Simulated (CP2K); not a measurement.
Runs of CP2K 2026.2 on SnS2 (Berndtite-2T). Symmetry: P-3m1, No. 164, trigonal system. The conventional cell has a = 3.639 Å, b = 3.639 Å, c = 5.868 Å, α = 90.00°, β = 90.00°, γ = 120.00°. Around Sn (site symmetry -3m) lie 6 S at 2.56 Å. S (site symmetry 3m) is surrounded by 3 Sn at 2.56 Å. 

```csv
level,potentials or basis,spin,smearing,EPS_DEFAULT,NGRIDS,points a segment of the path (NPOINTS),bands added on the path,soc after scf,gap on the mesh (eV),pressure (GPa),largest force (eV/Å)
PBE,"GTH_SOC_POTENTIALS Sn GTH-PBE-q4, S GTH-PBE-q6; TZVP-MOLOPT-PBE-GTH basis","SOC, no magnetisation",fermi-dirac 0.05 eV,1.0E-10,5,10,2,yes,-,5.8,0.52
LDA,"GTH_POTENTIALS Sn GTH-PADE-q4, S GTH-PADE-q6; TZVP-MOLOPT-PBE-GTH basis",off,fermi-dirac 0.05 eV,1.0E-9,4,6,4,-,(a),-1.1,0.01
PBE,"POTENTIAL_UZH Sn GTH-PBE-q4, S GTH-PBE-q6; TZVP-MOLOPT-PBE-GTH basis",off,fermi-dirac 0.0259 eV,1.0E-9,5,8,4,-,1.38,5.8,0.52
r2SCAN,"POTENTIAL_UZH Sn GTH-SCAN-q4, S GTH-SCAN-q6; TZVP-MOLOPT-SCAN-GTH basis",off,fermi-dirac 0.1 eV,1.0E-9,5,10,4,-,1.63,-2.9,(b)
TB-mBJ,"POTENTIAL_UZH Sn GTH-PBE-q4, S GTH-PBE-q6; TZVP-MOLOPT-PBE-GTH basis",off,fermi-dirac 0.01 eV,1.0E-9,5,10,6,-,1.82,-,-
```

Alike in all rows: task band structure; cell as given; k mesh 8 × 8 × 5.

Q: Fill in the values left out.

A: (a) 1.21; (b) 0.57.

Caveats: the basis of atomic orbitals isn't converged, which shifts pressures, moduli and gaps; spin-orbit coupling is left out, which moves the levels of the heavy elements (some runs); this functional lacks dispersion, which binds the layers, so the pressure and a relaxed spacing across them are unreliable (some runs); this is a model potential without an energy functional, so only levels have meaning (some runs); the potentials were made for another functional, which shifts forces and pressure (some runs).

A k mesh can miss the band edges, and rows without SOC leave out spin-orbit coupling on Sn.

Wall times with 3 atoms in the input: LDA band structure, 10 s; PBE band structure, 11 s; PBE band structure with spin-orbit coupling, 22 s; r2SCAN band structure, 24 s; TB-mBJ band structure, 56 s. They ran on 2 threads of Arm Neoverse V1. Launch command: `OMP_NUM_THREADS=2 cp2k.psmp -i sns2_bands.inp -o sns2_bands.out`. The times give a sense of scale, and aren't a controlled comparison. The hosts were shared, so the times are rough.
